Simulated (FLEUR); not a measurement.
## CsI under changes of volume

One of the cells (59.551 Å³/atom); the others are scaled copies at fixed shape and fractional positions:

```
Cs I
1.0
     0.00000    3.90508    3.90508
     3.90508    0.00000    3.90508
     3.90508    3.90508    0.00000
Cs I
1 1
Direct
  0.00000 0.00000 0.00000
  0.50000 0.50000 0.50000
```

The cell comes from a database or a generator and needn't be the stable form of this composition.

| Quantity | Value |
| --- | --- |
| Program | FLEUR MaX-R8.1 (later development tree) |
| Functional | PBE |
| Potentials or basis | all-electron |
| Basis | FLAPW |
| Kmax | 4.1 1/bohr |
| k mesh | 6 × 6 × 6 |
| Occupations | fermi-dirac, width 0.05 eV |
| Spin | no spin polarisation |

```csv
volume (Å³/atom),energy over the lowest point (meV/atom),gap on the mesh (eV)
55.978,10.71,4.04
57.169,5.66,3.99
58.360,?,?
59.551,0.48,3.90
60.742,0.00,3.86
61.933,0.70,3.82
63.124,2.46,3.79
```

Q: What does the run at 58.360 Å³/atom give?

A: Energy over the lowest point 2.31 meV/atom; gap on the mesh 3.95 eV.

Worked out: A Birch-Murnaghan fit of order 3 (a polynomial in V^(-2/3)) to the other rows has its minimum at 60.61 Å³/atom with B0 = V·E''(V) = 8.3 GPa and B' = 5.1. It gives 2.31 meV/atom at 58.360 Å³/atom, against the run's 2.31. A straight line through the other rows of the gap, of slope -2.1 eV per unit of ln V (its deformation potential), gives 3.95 eV, against the run's 3.95.

Energies are extrapolated to zero smearing.

Caveats: spin-orbit coupling is left out, which moves the levels of the heavy elements.

Run times: 7 timed runs behind this (PBE equation of state; inputs of 2 atoms) took 90 s to 1.9 min of wall time each (median 1.7 min), on one thread of Arm Neoverse V1. Launch command: `inpgen -f crystal.txt -profile fastHighL; fleur_MPI`. The hosts were shared, so the times are rough.
